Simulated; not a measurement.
## Bi on a Ga site in GaP, calculated

Computed with a plane-wave PAW code (scalar-relativistic, PAW set soft_2): PBEsol, no spin polarisation, 420 eV cutoff, k-mesh 2×2×2 shifted by half a step.

The relaxed host crystal (Kohn–Sham gap 1.45 eV):

```
Ga P
1.0
     0.00000    2.71922    2.71922
     2.71922    0.00000    2.71922
     2.71922    2.71922    0.00000
Ga P
1 1
Cartesian
  0.0000 0.0000 0.0000
  1.3596 1.3596 1.3596
```

Supercell of 32 atoms, rows of the matrix [[1,-3,1],[1,1,-3],[1,1,1]] times the cell vectors; Bi on a Ga site at (0.000, 0.000, 0.000) in fractions of the cell above. Atoms are relaxed at the host's cell.

Task: How does the lattice relax around the defect, and where do the electrons go?

Result: Distances from the Bi atom (Å), by shell of the perfect crystal:

| shell | perfect crystal | relaxed, charge 0 |
| --- | --- | --- |
| 4 P | 2.35 | 2.69 |

| charge | gap of the cell on the mesh (eV) | carriers |
| --- | --- | --- |
| 0 | 0.73 | none in the bands |

On this mesh the host's own supercell has a gap of 2.18 eV.

Formation energy of the neutral defect: 2.81 eV, taking atoms from and to the elements' standard states (no corrections for gases), so it belongs to those chemical potentials alone.

Relaxed cell at charge 0:

```
GaP Bi_Ga charge 0
1.0
    -5.4384    5.4384   -5.4384
    -5.4384   -5.4384    5.4384
     5.4384    5.4384    5.4384
Bi Ga P
1 15 16
Direct
  0.2500 0.2500 0.5000
  0.9947 0.5034 0.5000
  0.9947 0.2500 0.7534
  0.7500 0.7500 0.5000
  0.7587 0.5053 0.7553
  0.7500 0.2500 0.0000
  0.5034 0.9947 0.5000
  0.5053 0.7587 0.7553
  0.5053 0.5053 0.0087
  0.5034 0.2500 0.2447
  0.2500 0.9947 0.7534
  0.2500 0.7500 0.0000
  0.2500 0.5034 0.2447
  0.9966 0.9966 0.9913
  0.9966 0.7413 0.2466
  0.7413 0.9966 0.2466
  0.9649 0.9649 0.2149
  0.7522 0.2500 0.2481
  0.7522 0.9981 0.5000
  0.5019 0.5019 0.2540
  0.5351 0.2500 0.5000
  0.5019 0.0040 0.7519
  0.2500 0.7522 0.2481
  0.2500 0.5351 0.5000
  0.2500 0.2500 0.7851
  0.2500 0.9981 0.0022
  0.9981 0.7522 0.5000
  0.0040 0.5019 0.7519
  0.9981 0.2500 0.0022
  0.7478 0.7478 0.7460
  0.7478 0.4960 0.9978
  0.4960 0.7478 0.9978
```

Caveats: semilocal functionals make gaps too small, which shifts levels too; small supercell, so energies and levels can be off by tenths of an eV; the atoms kept the symmetry of the start, so a distorted state could lie lower.

Time and hardware: 4 of the runs behind this (inputs of 2 to 32 atoms) took 1.1 to 24 s of wall time each, on 8 threads of Arm Neoverse V2. Among them: PBEsol cell relaxation (2 atoms), 1.3 s; PBEsol single point (32 atoms), 6 s; PBEsol relaxation (32 atoms), 24 s. Launch command: `dft run input.yaml --threads 8 --pin off --max-ram 16384MiB --backend cpu --events-out ev --progress --plain --runs-dir out`. The times give a sense of scale, and aren't a controlled comparison. The machines were shared, so the times are rough. The program was a development build.
